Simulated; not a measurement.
# ZrS2 with Si replacing Zr, one structure, two calculations

Cell: a supercell of ZrS2 (CdI2 type, P-3m1) built from a computed structure from the Materials Project (it need not be an observed phase), with the ions relaxed around the defect (PBE).

```cif
data_Zr17SiS36
_symmetry_space_group_name_H-M 'P-3m1'
_symmetry_Int_Tables_number 164
_cell_length_a 11.0741
_cell_length_b 11.0741
_cell_length_c 12.0822
_cell_angle_alpha 90.000
_cell_angle_beta 90.000
_cell_angle_gamma 120.000
loop_
_atom_site_label
_atom_site_type_symbol
_atom_site_symmetry_multiplicity
_atom_site_Wyckoff_symbol
_atom_site_fract_x
_atom_site_fract_y
_atom_site_fract_z
Si Si 1 a 0.0000 0.0000 0.0000
Zr2 Zr 1 b 0.0000 0.0000 0.5000
Zr3 Zr 6 g 0.0000 0.3323 0.0000
Zr4 Zr 6 h 0.0000 0.3332 0.5000
Zr11 Zr 2 d 0.3333 0.6667 0.0011
Zr12 Zr 2 d 0.3333 0.6667 0.4996
S19 S 6 i 0.2223 0.1111 0.3808
S20 S 6 i 0.2028 0.1014 0.8892
S21 S 6 i 0.2221 0.4442 0.3805
S22 S 6 i 0.2229 0.4458 0.8820
S25 S 6 i 0.5557 0.1113 0.3810
S26 S 6 i 0.5547 0.1094 0.8799
```

One atom of each set is listed.

First run. Level of theory: DFT, PBE, plane waves and PAW, scalar-relativistic, 420 eV cutoff, Γ-centred 2×2×2 k-points, Fermi–Dirac smearing 0.01 eV.

| site | V_zz (10²¹ V/m²) | η |
| --- | --- | --- |
| Si | -1.03 | 0.00 |
| Zr2 | -0.44 | 0.00 |
| Zr3 | 2.63 | 0.25 |
| Zr4 | -0.45 | 0.21 |
| Zr11 | -0.54 | 0.00 |
| Zr12 | -0.46 | 0.00 |
| S19 | -0.14 | 0.26 |
| S20 | 7.61 | 0.05 |
| S21 | -0.18 | 0.17 |
| S22 | -0.37 | 0.39 |
| S25 | -0.14 | 0.12 |
| S26 | 0.64 | 0.50 |

Second run. The same atoms and settings, except that the functional is r2SCAN and the cutoff is 500 eV.

**Question.** Given the first result, estimate the second.

**Answer.** 

| site | V_zz | η | change of V_zz |
| --- | --- | --- | --- |
| Si | -0.91 | 0.00 | +0.12 |
| Zr2 | -0.25 | 0.00 | +0.19 |
| Zr3 | 2.57 | 0.26 | -0.06 |
| Zr4 | -0.26 | 0.41 | +0.19 |
| Zr11 | -0.33 | 0.00 | +0.21 |
| Zr12 | -0.27 | 0.00 | +0.19 |
| S19 | -0.14 | 0.23 | 0.00 |
| S20 | 7.59 | 0.07 | -0.02 |
| S21 | -0.16 | 0.15 | +0.02 |
| S22 | -0.32 | 0.47 | +0.05 |
| S25 | -0.13 | 0.13 | +0.01 |
| S26 | 0.68 | 0.45 | +0.04 |

The largest change of V_zz is on Zr11, from -0.54 to -0.33. In per cent, |V_zz| changes by -12 on Si, -40 to -2 on Zr, 0 to +5 on S (all sites that start above 0.5). Where |V_zz| stays above 0.1, η moves most on Zr4, from 0.21 to 0.41.

The defect repeats with the cell of 54 atoms, so it feels its images: sites between two images don't show the values beside a lone defect, and zeros or small values of η there can come from the images' arrangement. S and Zr carry a gradient in the pure host already, so the values there aren't the defect's effect alone. The relaxation keeps the site symmetry -3m of the start, so the impurity can't leave its site; a start off the site could end lower. Without spin–orbit coupling (the program notes it for Zr) the gradients can shift by some per cent, and by up to a factor of two, as the program warns.
For the first run: With a gap of 0.5 eV on this mesh, small gradients can still move by 0.1 × 10²¹ V/m² or more as the k-mesh gets denser.
For the second run: With a gap of 0.8 eV on this mesh, small gradients can still move by 0.1 × 10²¹ V/m² or more as the k-mesh gets denser.

Run times: of two timed runs behind this (inputs of 54 atoms), the shorter took 95 s of wall time and the longer 2.8 min, on 4 threads of Arm Neoverse V2. Launch command: `dft run input.yaml --threads 4 --pin off --max-ram 8192MiB --backend cpu --events-out ev --progress --plain --runs-dir out`. The machines were shared with other jobs. The program was a development build.
